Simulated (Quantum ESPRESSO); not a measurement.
CeO2 under changes of volume

One of the cells (13.175 Å³/atom); the others are scaled copies at fixed shape and fractional positions:

```xyz
3
Lattice="0.0000 2.7037 2.7037 2.7037 0.0000 2.7037 2.7037 2.7037 0.0000" Properties=species:S:1:pos:R:3 pbc="T T T"
Ce    0.0000    0.0000    0.0000
O     4.0555    4.0555    4.0555
O     1.3518    1.3518    1.3518
```

| Item | Value |
| --- | --- |
| Program | Quantum ESPRESSO 7.5 |
| Functional | PBEsol |
| Potentials or basis | SSSP 1.3 efficiency PBE |
| Cutoff | 748 eV |
| Density cutoff | 5987 eV |
| k mesh | 9 × 9 × 9 |
| Occupations | fermi-dirac, width 0.05 eV |
| Spin | collinear spin, ferromagnetic start |
| Starting moments | [1.0, 0.0, 0.0] μB |

| volume (Å³/atom) | energy over the lowest point (meV/atom) | pressure (GPa) | gap on the mesh (eV) |
| --- | --- | --- | --- |
| 12.385 | 31.06 | 13.3 | 2.20 |
| 12.648 | 13.14 | 8.3 | 2.14 |
| 12.912 | 3.06 | 3.8 | 2.08 |
| 13.175 | 0.00 | -0.3 | 2.02 |
| 13.439 | ? | ? | ? |
| 13.702 | 12.12 | -7.1 | 1.91 |
| 13.966 | 26.05 | -10.0 | 1.85 |

Task: What does the run at 13.439 Å³/atom give?

Result: Energy over the lowest point 3.23 meV/atom; pressure -3.9 GPa; gap on the mesh 1.96 eV.

Worked out: A Birch-Murnaghan fit of order 3 (a polynomial in V^(-2/3)) to the other rows has its minimum at 13.17 Å³/atom with B0 = V·E''(V) = 192 GPa and B' = 4.6. It gives 3.26 meV/atom at 13.439 Å³/atom, against the run's 3.23, and -dE/dV = -3.8 GPa, against -3.9. A straight line through the other rows of the gap, of slope -2.9 eV per unit of ln V, gives 1.96 eV, against the run's 1.96.

Energies are extrapolated to zero smearing.

Caveats: the potentials were made for another functional, which shifts forces and pressure; the magnetic or orbital state may not be the lowest; spin-orbit coupling is left out, which moves the levels of the heavy elements; an odd mesh through Γ misses points on the zone boundary, where band edges often lie; without U or exact exchange the f levels are misplaced, which can shift volumes.

Timing: 7 timed runs behind this (PBEsol single point; inputs of 3 atoms) took 63 s to 1.9 min of wall time each (median 79 s), on 2 MPI ranks of Arm Neoverse V2. Launch command: `OMP_NUM_THREADS=1 mpirun -n 2 pw.x -nk 2 -in pw.in > pw.out`. The hosts were shared with other jobs, which can slow a run.
